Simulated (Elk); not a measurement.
# NbRu in Elk: convergence with rgkmax

Crystal: NbRu.

```
Ru Nb
1.0
     3.18400    0.00000    0.00000
     0.00000    3.18400    0.00000
     0.00000    0.00000    3.18400
Ru Nb
1 1
Cartesian
  1.5920 1.5920 1.5920
  0.0000 0.0000 0.0000
```

| Quantity | Value |
| --- | --- |
| Program | Elk 11.2.3 (patched build) |
| Task | convergence study |
| Functional | PBE |
| Potentials or basis | APW+lo |
| rgkmax | 4 |
| k mesh | 6 × 6 × 6 |
| Occupations | fermi-dirac, width 0.05 eV |
| Spin | no spin polarisation |

These are the settings of the first run; the series varies rgkmax, with any setting tied to it.

Hardware: 4 threads of Arm Neoverse V2, on a shared host.

Problem. The values tried are 4, 5, 6, 7, 8, 9, 10, 11, loosest first. From which on does the energy stay within 1 meV/atom of the tightest run that finished?

Solution. From 10 on.

```
rgkmax  energy less the tightest run, at zero smearing (meV/atom)  SCF cycles  CPU time (s)  peak memory (GiB)
     4                                                    7978.12          19            14               0.11
     5                                                    2881.94          19            14                0.1
     6                                                     929.87          17            13               0.11
     7                                                     207.68          18            15               0.11
     8                                                      40.00          18            16               0.11
     9                                                       5.56          18            17                0.1
    10                                                      -0.10          18            20               0.11
    11                                                       0.00          19            26               0.12
```

The tightest run that finished is the yardstick and may itself not be fully converged.
